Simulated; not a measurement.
# What DFT gives for NaNbO3

```
Na Nb O
1.0
     3.88544    0.00000    0.00000
     0.00000    3.88544    0.00000
     0.00000    0.00000    3.88544
Na Nb O
1 1 3
Direct
  0.00000 0.00000 0.00000
  0.50000 0.50000 0.50000
  0.50000 0.50000 0.00000
  0.00000 0.50000 0.50000
  0.50000 0.00000 0.50000
```

Level: LDA, spin-orbit coupling; 420 eV; 7×7×7 Γ-centred mesh; fermi-dirac occupations (width 0.1 eV); the program, fixed geometry.

The state carries no moments; the state need not be the lowest.

- Formation energy: -2.77 eV an atom against the elements' usual phases (free molecules for gases, crystals otherwise, with no correction for O₂ or N₂), so it is bound against them; other compounds may still compete. Relaxing would lower it.
- Electronic structure: The gap is 1.66 eV, indirect (the least direct gap found is 2.36 eV). A semilocal functional usually gives too small a gap.
- Charges: Bader charges in e: Na +0.88, Nb +2.77, O -1.22. In the mean Nb gives up most and O takes most.
- Stress: The pressure is 4.8 GPa (compression positive), so with the atoms held at these fractions the cell would first expand.
- Band edges: Within 0.7 eV of the edges, the states project mainly on O p (98 %) below the gap and on Nb d (91 %) above it.

Origin: a database entry at a rescaled volume. Caveats: the SCF threshold is loose for a stress.

It took 43 s on 2 threads of Intel(R) Xeon(R) 6975P-C (Granite Rapids), with other jobs on the host, peak memory 0.63 GiB, starting from a saved density. The time holds forces, stress, Bader, DOS, bands, ELF.
